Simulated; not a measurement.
## ZrIn: how the axes shrink under pressure

ZrIn, P4/mmm, a = 3.159 Å, c = 4.448 Å. The structure is a Materials Project entry; whether it is the stable form wasn't checked. The program: PBE, PAW, 420 eV, Γ-centred 14×14×10 mesh on 2 atoms, Gaussian smearing 0.10 eV; no spin polarisation. Cell and atoms are relaxed at each pressure, and no other structure is tried, so the rows at high pressure may lie past a change of phase. y = 100 ln(c/c0) with c0 = 4.4483 Å, so nearly a change in per cent. The pressures are the targets, met within 0.02 GPa.

```
P (GPa) y  100 ln(a/a0)
   -3.0       ?             ?
    0.0    0.00          0.00
    3.0   -1.03         -0.99
    8.0   -2.50         -2.39
   15.0   -4.22         -4.02
   30.0   -7.08         -6.73
   60.0  -11.10        -10.49
```

**Question.** Fit y = c1 P + c2 P² to the other rows, give the linear compressibility along c, and predict the missing y.

**Answer.** Least squares on the rows shown. y = −0.3023 P + 0.001967 P². The linear compressibility along c is −c1/100 = 3.02 per TPa, against 2.89 along a from the same fit to the last column (its missing entry is 1.16): the crystal is about as stiff along both at low pressure. The runs next to zero pressure give 3.65 and 3.58, so a parabola over the whole range misstates the start. With a term in P³ added, the coefficient of P becomes -0.3457, 14 % more, which shows how far this figure hangs on the form. At P = -3.0 the fit asked for gives 0.92. The run gave 1.17, so the fit is 0.25 too low, within twice the rms miss on the fitted rows (0.16).

Run times: 7 of the runs behind this (inputs of 2 atoms) needed 42 to 79 s of wall time each (median 62 s), on one thread of Arm Neoverse V2 (where recorded). Of these: PBE cell relaxation, 42 s. Some hosts were shared, so the times are rough. The program was a development build.
